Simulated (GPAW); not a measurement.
Crystal: Mo2SeS3.

```
Mo Se S
1.0
     3.21728    0.00000    0.00000
    -1.60864    2.78625    0.00000
     0.00000    0.00000   13.09157
Mo Se S
2 1 3
Cartesian
  0.0000 0.0000 3.3610
  0.0000 1.8575 9.7888
  0.0000 1.8575 1.6583
  0.0000 1.8575 4.8900
  0.0000 0.0000 8.2466
  0.0000 0.0000 11.3300
```

The cell comes from a database or a generator and needn't be the stable form of this composition.

Base run:

| Quantity | Value |
| --- | --- |
| Program | GPAW 26.7.0 |
| Functional | PBEsol |
| Potentials or basis | PAW data sets generated in the run's folder for this functional |
| Cutoff | 600 eV |
| Basis | pw |
| k mesh | 7 × 7 × 2 |
| Occupations | fermi-dirac, width 0.05 eV |
| Spin | no spin polarisation |
| Hubbard terms | Mo d U = 1 eV |

Its results: pressure -3.1 GPa; largest force 0.142 eV/Å.

**Question.** After a change of settings the same cell gave: pressure -1.3 GPa; largest force 0.264 eV/Å. Which change was it?
A. hubbard terms from Mo d U = 1 eV to none
B. k mesh from 7 × 7 × 2 to 10 × 10 × 2; hubbard terms from Mo d U = 1 eV to none
C. hubbard terms from Mo d U = 1 eV to Mo d U = 2 eV
D. hubbard terms from Mo d U = 1 eV to Mo d U = 8 eV

**Answer.** D.

Caveats: this functional lacks dispersion, which binds the layers, so the pressure and a relaxed spacing across them are unreliable; U without spin polarisation on a metal has little footing (some runs).

Wall times with 6 atoms in the input: PBEsol single point, 1.7 min; PBEsol band structure, 4.3 min; PBEsol+U band structure (6 runs), 4.3 to 7.7 min each. They ran on one thread of Arm Neoverse V2. This isn't a like-for-like benchmark. The hosts were shared, so the times are rough.
